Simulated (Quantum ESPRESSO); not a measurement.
# HfS2 (P-3m1) in Quantum ESPRESSO: further runs, part 3 of 5

Quantum ESPRESSO 7.5. Earlier steps stand in the parts before.

## 4. Phonons, vdW-DF-cx

Contents of pw.in:

```
&CONTROL
  calculation = 'scf'
  prefix = 'pwscf'
  outdir = './tmp'
  pseudo_dir = './pseudo'
  tprnfor = .true.
  tstress = .true.
  disk_io = 'low'
/
&SYSTEM
  ibrav = 0
  nat = 3
  ntyp = 2
  ecutwfc = 58
  nbnd = 19
  input_dft = 'vdw-df-cx'
  occupations = 'smearing'
  smearing = 'fd'
  degauss = 0.00367493
/
&ELECTRONS
  conv_thr = 6d-10
  electron_maxstep = 120
  mixing_beta = 0.5
/
ATOMIC_SPECIES
Hf   178.4900 Hf.upf
S     32.0600 S.upf
CELL_PARAMETERS angstrom
   3.6396641800    0.0000000000    0.0000000000
  -1.8198320900    3.1520416411    0.0000000000
   0.0000000000    0.0000000000    6.0555624700
ATOMIC_POSITIONS crystal
Hf     0.0000000000    0.0000000000    0.0000000000
S      0.3333333333    0.6666666667    0.2360479500
S      0.6666666667    0.3333333333    0.7639520500
K_POINTS automatic
6 6 4 0 0 1
```

Contents of relax.in:

```
&CONTROL
  calculation = 'vc-relax'
  prefix = 'pwscf'
  outdir = './tmp'
  pseudo_dir = './pseudo'
  tprnfor = .true.
  tstress = .true.
  disk_io = 'low'
  nstep = 40
  forc_conv_thr = 0.0001
  etot_conv_thr = 1d-06
/
&SYSTEM
  ibrav = 0
  nat = 3
  ntyp = 2
  ecutwfc = 58
  nbnd = 19
  input_dft = 'vdw-df-cx'
  occupations = 'smearing'
  smearing = 'fd'
  degauss = 0.00367493
/
&ELECTRONS
  conv_thr = 6d-10
  electron_maxstep = 120
  mixing_beta = 0.5
/
&IONS
  ion_dynamics = 'bfgs'
/
&CELL
  cell_dynamics = 'bfgs'
  press = 0
  press_conv_thr = 0.2
/
ATOMIC_SPECIES
Hf   178.4900 Hf.upf
S     32.0600 S.upf
CELL_PARAMETERS angstrom
   3.6396641800    0.0000000000    0.0000000000
  -1.8198320900    3.1520416411    0.0000000000
   0.0000000000    0.0000000000    6.0555624700
ATOMIC_POSITIONS crystal
Hf     0.0000000000    0.0000000000    0.0000000000
S      0.3333333333    0.6666666667    0.2360479500
S      0.6666666667    0.3333333333    0.7639520500
K_POINTS automatic
6 6 4 0 0 1
```

Contents of scf2.in:

```
&CONTROL
  calculation = 'scf'
  prefix = 'pwscf'
  outdir = './tmp'
  pseudo_dir = './pseudo'
  tprnfor = .true.
  tstress = .true.
  disk_io = 'low'
/
&SYSTEM
  ibrav = 0
  nat = 3
  ntyp = 2
  ecutwfc = 58
  nbnd = 19
  input_dft = 'vdw-df-cx'
  occupations = 'fixed'
/
&ELECTRONS
  conv_thr = 1d-13
  electron_maxstep = 120
  mixing_beta = 0.5
  startingpot = 'file'
  startingwfc = 'file'
/
ATOMIC_SPECIES
Hf   178.4900 Hf.upf
S     32.0600 S.upf
CELL_PARAMETERS angstrom
   3.6056055416    0.0000000000    0.0000000000
  -1.8028027708    3.1225459951    0.0000000000
   0.0000000000    0.0000000000    5.8171380861
ATOMIC_POSITIONS crystal
Hf     0.0000000000    0.0000000000    0.0000000000
S      0.3333333333    0.6666666667    0.2498791105
S      0.6666666667    0.3333333333    0.7501208895
K_POINTS automatic
6 6 4 0 0 1
```

Contents of ph.in:

```
phonons of HfS2
&INPUTPH
  prefix = 'pwscf'
  outdir = './tmp'
  tr2_ph = 1d-16
  fildyn = 'dyn'
  niter_ph = 60
  alpha_mix(1) = 0.7
  epsil = .true.
/
0.0000000000 0.0000000000 0.0000000000
```

Contents of dynmat.in:

```
&INPUT
  fildyn = 'dyn'
  asr = 'crystal'
  lperm = .true.
  filout = 'dynmat.disp'
  fileig = 'dynmat.eig'
/
```

Contents of dynmat_lo.in:

```
&INPUT
  fildyn = 'dyn'
  asr = 'crystal'
  filout = 'dynmat_lo.disp'
  fileig = 'dynmat_lo.eig'
  q(1) = 0
  q(2) = 0
  q(3) = 1
/
```

Potentials or basis: PseudoDojo 0.4.1 SR PBE standard.

Run with:

```console
> OMP_NUM_THREADS=1 pw.x -in pw.in > pw.out
> OMP_NUM_THREADS=1 pw.x -in relax.in > relax.out
> OMP_NUM_THREADS=1 pw.x -in scf2.in > scf2.out
> OMP_NUM_THREADS=1 ph.x -in ph.in > ph.out
> OMP_NUM_THREADS=1 dynmat.x -in dynmat.in > dynmat.out
> OMP_NUM_THREADS=1 dynmat.x -in dynmat_lo.in > dynmat_lo.out
```

pw.out:

```text
This program is part of the open-source Quantum ESPRESSO suite
     for quantum simulation of materials; please cite
         "P. Giannozzi et al., J. Phys.:Condens. Matter 21 395502 (2009);
         "P. Giannozzi et al., J. Phys.:Condens. Matter 29 465901 (2017);
         "P. Giannozzi et al., J. Chem. Phys. 152 154105 (2020);
     in publications or presentations arising from this work. More details at

     IMPORTANT: XC functional enforced from input :
     Exchange-correlation= VDW-DF-CX
                           (   1   4  27   0   1   0   0)
     Any further DFT definition will be discarded
     Please, verify this is what you really want

     Message from routine setup:
     using ibrav=0 with symmetry is DISCOURAGED, use correct ibrav instead

     G-vector sticks info
     --------------------
     sticks:   dense  smooth     PW     G-vecs:    dense   smooth      PW
     Sum         757     757    223                27991    27991    4453

     Using Slab Decomposition

     bravais-lattice index     =            0
     lattice parameter (alat)  =       6.8780  a.u.
     unit-cell volume          =     468.8181 (a.u.)^3
     number of atoms/cell      =            3
     number of atomic types    =            2
     number of electrons       =        24.00
     number of Kohn-Sham states=           19
     kinetic-energy cutoff     =      58.0000  Ry
     charge density cutoff     =     232.0000  Ry
     scf convergence threshold =      6.0E-10
     mixing beta               =       0.5000
     number of iterations used =            8  plain     mixing
     Exchange-correlation= VDW-DF-CX
                           (   1   4  27   0   1   0   0)

     celldm(1)=   6.877968  celldm(2)=   0.000000  celldm(3)=   0.000000
     celldm(4)=   0.000000  celldm(5)=   0.000000  celldm(6)=   0.000000

     crystal axes: (cart. coord. in units of alat)
               a(1) = (   1.000000   0.000000   0.000000 )
               a(2) = (  -0.500000   0.866025   0.000000 )
               a(3) = (   0.000000   0.000000   1.663770 )

     reciprocal axes: (cart. coord. in units 2 pi/alat)
               b(1) = (  1.000000  0.577350 -0.000000 )
               b(2) = (  0.000000  1.154701  0.000000 )
               b(3) = (  0.000000 -0.000000  0.601045 )

     PseudoPot. # 1 for Hf read from file:
[... 95 lines left out ...]
     %    DOI: 10.1063/1.4986522 and DOI: 10.1103/PhysRevX.12.041003        %
     %    use with input_dft = 'vdW-DF2-br0' and 'vdW-DF2-ahbr'             %
     %                                                                      %
     %%%%%%%%%%%%%%%%%%%%%%%%%%%%%%%%%%%%%%%%%%%%%%%%%%%%%%%%%%%%%%%%%%%%%%%%

     Starting wfcs are   18 randomized atomic wfcs +    1 random wfcs

     Self-consistent Calculation

     iteration #  1     ecut=    58.00 Ry     beta= 0.50
     Davidson diagonalization with overlap
     ethr =  1.00E-02,  avg # of iterations =  5.0

     Threshold (ethr) on eigenvalues was too large:
     Diagonalizing with lowered threshold

     Davidson diagonalization with overlap
     ethr =  8.24E-04,  avg # of iterations =  1.1

     total energy              =    -157.17860211 Ry
     estimated scf accuracy    <       0.19715200 Ry
[... 57 lines left out ...]
     iteration # 10     ecut=    58.00 Ry     beta= 0.50
     Davidson diagonalization with overlap
     ethr =  1.58E-11,  avg # of iterations =  2.1

     End of self-consistent calculation

          k = 0.0000 0.0000 0.0751 (  3489 PWs)   bands (ev):

   -55.2267 -23.9274 -23.8192 -23.8192  -6.3046  -4.6986   2.2056   3.9049
     3.9049   6.3717   6.6199   6.6199   8.6497   8.6497   9.4066  12.2668
    12.2668  12.3222  12.6003
[... 27 lines left out ...]
   -55.2220 -23.9642 -23.8988 -23.8519  -5.3038  -4.8078   2.4322   3.1864
     4.1648   4.3648   5.6109   6.0213   8.0004  10.3246  10.6810  12.1419
    12.3837  13.3665  13.7188

          k = 0.0000-0.5774 0.0751 (  3500 PWs)   bands (ev):

   -55.2204 -24.0113 -23.8892 -23.8628  -5.0960  -4.6363   1.8563   3.7088
     4.1973   4.3005   5.0540   5.4609   7.9545  10.6861  10.7024  12.7814
    13.0400  13.4844  14.4118

          k = 0.0000-0.5774 0.2254 (  3492 PWs)   bands (ev):

   -55.2204 -24.0112 -23.8893 -23.8628  -5.1365  -4.5810   1.7919   3.3984
     4.1215   4.3696   5.5863   5.6474   7.8514  10.6777  10.7302  12.4666
    12.7324  13.3019  14.0842

          k = 0.1667 0.2887 0.0751 (  3488 PWs)   bands (ev):
[... 55 lines left out ...]
   -55.2220 -23.9642 -23.8988 -23.8519  -5.2329  -4.8955   2.5783   3.2076
     4.2098   4.4514   5.5248   5.5622   8.0645  10.3431  10.5021  12.5749
    12.6492  13.3334  14.3157

          k =-0.1667 0.4811-0.0751 (  3488 PWs)   bands (ev):

   -55.2204 -23.9863 -23.8910 -23.8866  -4.9675  -4.7810   2.3595   3.4048
     4.0882   4.3469   4.6296   5.2463   8.8898  10.1115  10.6545  12.1509
    13.3978  14.0124  14.9946

          k =-0.1667 0.4811-0.2254 (  3496 PWs)   bands (ev):

   -55.2204 -23.9863 -23.8911 -23.8866  -4.9874  -4.7562   2.3062   3.1886
     4.1119   4.4875   4.7759   5.4028   8.7639  10.0346  10.6814  12.1667
    13.5136  13.8553  14.3655

     the Fermi energy is     7.2356 ev

!    total energy              =    -157.22834177 Ry
     estimated scf accuracy    <          9.8E-11 Ry
     smearing contrib. (-TS)   =      -0.00000005 Ry
     internal energy E=F+TS    =    -157.22834173 Ry

     The total energy is F=E-TS. E is the sum of the following terms:
     one-electron contribution =     -59.95303472 Ry
     hartree contribution      =      36.97058940 Ry
     xc contribution           =     -41.12915592 Ry
     ewald contribution        =     -93.11674049 Ry

     convergence has been achieved in  10 iterations

     Forces acting on atoms (cartesian axes, Ry/au):

     atom    1 type  1   force =     0.00000000   -0.00000000    0.00000000
     atom    2 type  2   force =     0.00000000    0.00000000    0.00595723
     atom    3 type  2   force =     0.00000000    0.00000000   -0.00595723

     Total force =     0.008425     Total SCF correction =     0.000027

     Computing stress (Cartesian axis) and pressure

          total   stress  (Ry/bohr**3)                   (kbar)     P=       -7.04
  -0.00007187   0.00000000   0.00000000          -10.57        0.00        0.00
   0.00000000  -0.00007187   0.00000000            0.00      -10.57        0.00
   0.00000000   0.00000000   0.00000012            0.00        0.00        0.02

=------------------------------------------------------------------------------=
   JOB DONE.
=------------------------------------------------------------------------------=
```

relax.out:

```text
This program is part of the open-source Quantum ESPRESSO suite
     for quantum simulation of materials; please cite
         "P. Giannozzi et al., J. Phys.:Condens. Matter 21 395502 (2009);
         "P. Giannozzi et al., J. Phys.:Condens. Matter 29 465901 (2017);
         "P. Giannozzi et al., J. Chem. Phys. 152 154105 (2020);
[... 628 lines left out ...]
   0.00000000  -0.00000076  -0.00000000            0.00       -0.11       -0.00
   0.00000000   0.00000000  -0.00000088            0.00        0.00       -0.13

=------------------------------------------------------------------------------=
   JOB DONE.
=------------------------------------------------------------------------------=
```

scf2.out:

```text
This program is part of the open-source Quantum ESPRESSO suite
     for quantum simulation of materials; please cite
         "P. Giannozzi et al., J. Phys.:Condens. Matter 21 395502 (2009);
         "P. Giannozzi et al., J. Phys.:Condens. Matter 29 465901 (2017);
         "P. Giannozzi et al., J. Chem. Phys. 152 154105 (2020);
[... 320 lines left out ...]
   0.00000000  -0.00000076   0.00000000            0.00       -0.11        0.00
   0.00000000   0.00000000  -0.00000088            0.00        0.00       -0.13

=------------------------------------------------------------------------------=
   JOB DONE.
=------------------------------------------------------------------------------=
```

It took 23 min on 1 thread of Arm Neoverse V1, shared host; peak memory 0.18 GiB.

Results:

| Property | Result |
| --- | --- |
| Free energy | -2139.2191 eV |
| Relaxed volume | 21.83 Å³/atom |
| Relaxed cell | a = 3.606 Å, b = 3.606 Å, c = 5.817 Å, α = 90.00°, β = 90.00°, γ = 120.00° |
| Space group after relaxing (to 0.05 Å) | P-3m1 (No. 164) |
| Pressure after relaxing | 0.0 GPa |
| Electronic dielectric tensor (diagonal) | 12.78, 12.78, 5.67 |
| Born charges (mean of the diagonal) | Hf +5.56; S -2.92 e |
| Highest phonon frequency at Γ, LO-TO splitting left out | 327 cm⁻¹ |
| Static dielectric tensor (diagonal) | 57.18, 57.18, 6.35 |

The path:
```tsv
step	energy change (eV)	largest force (eV/Å)	pressure (GPa)	volume (Å³)
1	0.0000	0.1532	-0.70	69.47
2	-0.0024	0.1520	-0.52	69.22
3	-0.0048	0.1382	-0.38	68.95
4	-0.0073	0.1103	-0.24	68.59
5	-0.0095	0.0662	-0.09	68.08
6	-0.0104	0.0310	-0.01	67.67
7	-0.0113	0.0078	0.02	67.32
8	-0.0128	0.0129	0.05	66.88
9	-0.0148	0.0298	0.08	66.33
10	-0.0171	0.0405	0.11	65.62
11	-0.0183	0.0333	0.09	65.15
12	-0.0186	0.0180	0.01	65.35
13	-0.0187	0.0031	-0.02	65.49
14	-0.0187	0.0010	-0.01	65.49
```

Final structure:
```
Hf S
1.0
     3.60561    0.00000    0.00000
    -1.80280    3.12255    0.00000
     0.00000    0.00000    5.81714
Hf S
1 2
Direct
  0.00000 0.00000 0.00000
  0.33333 0.66667 0.24988
  0.66667 0.33333 0.75012
```

Phonon frequencies in cm⁻¹ (negative: imaginary):
| q point | frequencies |
| --- | --- |
| (0.000, 0.000, 0.000) | 6 6 6 142 142 257 257 304 327 |

Electronic dielectric tensor:
```
12.78  0.00  0.00
 0.00 12.78  0.00
 0.00  0.00  5.67
```

Born effective charge tensors (e):
atom 1, Hf
```
7.35 0.00 0.00
0.00 7.35 0.00
0.00 0.00 1.98
```
atom 2, S
```
-3.88  0.00  0.00
 0.00 -3.88  0.00
 0.00  0.00 -0.99
```
atom 3, S
```
-3.88  0.00  0.00
 0.00 -3.88  0.00
 0.00  0.00 -0.99
```

Optical modes at Γ, degenerate ones joined, polar ones without the macroscopic field:
```tsv
cm⁻¹	components	symmetry	active in	IR intensity, summed ((D/Å)²/amu)
142	2	Eu	IR	54.88
257	2	Eg	Raman	0.00
304	1	A2u	IR	1.92
327	1	A1g	Raman	0.00
```

Zone-centre frequencies without and with the macroscopic field along z (cm⁻¹):
```
                optical modes in rising order
       without        142 142 257 257 304 327
with the field        142 142 257 257 322 327
```

Static dielectric tensor, electrons and zone-centre modes:
```
57.18  0.00  0.00
 0.00 57.18  0.00
 0.00  0.00  6.35
```

Caveat: the mesh is thin for the dielectric tensor, Born charges and intensities, which usually come out too large; the potentials were made for another functional, which shifts forces and pressure; the Born charges break their sum rule by 0.27 e, a sign of too thin a mesh. Spin-orbit coupling is left out, which matters for the levels of Hf.

[end of part 3 of 5]
